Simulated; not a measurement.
## All-electron card of HgBr₂

```
Hg Br
1.0
     2.31400   -3.40100    0.00000
     2.31400    3.40100    0.00000
     0.00000    0.00000   12.47600
Hg Br
2 4
Direct
  0.83130 0.16870 0.49590
  0.16870 0.83130 0.99590
  0.09940 0.90060 0.36540
  0.90060 0.09940 0.86540
  0.43630 0.56370 0.12670
  0.56370 0.43630 0.62670
```

Atom numbers follow the list: Hg1, Hg2, Br3, Br4, Br5, Br6.

The cell is COD entry 1536375, as deposited and not checked against the literature; nothing was relaxed.

Spin–orbit coupling is left out, though it moves levels of the heavy atoms by tenths of an eV or more.

Methods: DFT, PBE, all-electron LAPW, scalar-relativistic; DFT, PBE, PAW with the program's default frozen-core files, scalar-relativistic.

For LAPW: a Γ-centred 5×5×2 k mesh, Fermi–Dirac smearing of 0.03 eV, basis error target 0.5 meV/atom, no spin polarisation. PAW takes a cutoff of 420 eV at this cell. The runs share mesh, smearing and spin set-up. Values come from LAPW unless marked.

```
Pressure at this cell                                                                                                  : 2.74 GPa
Band gap                                                                                                               : 2.54 eV, indirect from the line Σ0 (0.366, 0.366, 0)–Γ to Γ (the direct gap is only 0.04 eV larger)
Stress xx, yy, zz (compression positive)                                                                               : 1.71, 3.54, 2.96 GPa
Largest force                                                                                                          : 0.452 eV/Å on Br5
Smallest direct gap on the path                                                                                        : 2.58 eV
Löwdin charges (with 0.35 e of the cell spilling out of the atomic basis, so their sizes and signs hang on that basis) : Hg1 1.06, Br3 -0.44, Br5 -0.44 e
Bader charges (from the PAW run)                                                                                       : Hg1 +0.63, Br3 -0.32, Br5 -0.32 e
Volume per atom                                                                                                        : 32.73 Å³
```

Of two timed runs behind this (inputs of 6 atoms), the shorter took 65 s of wall time and the longer 3.8 min, on 2 threads (processor not recorded). The program was a development build.
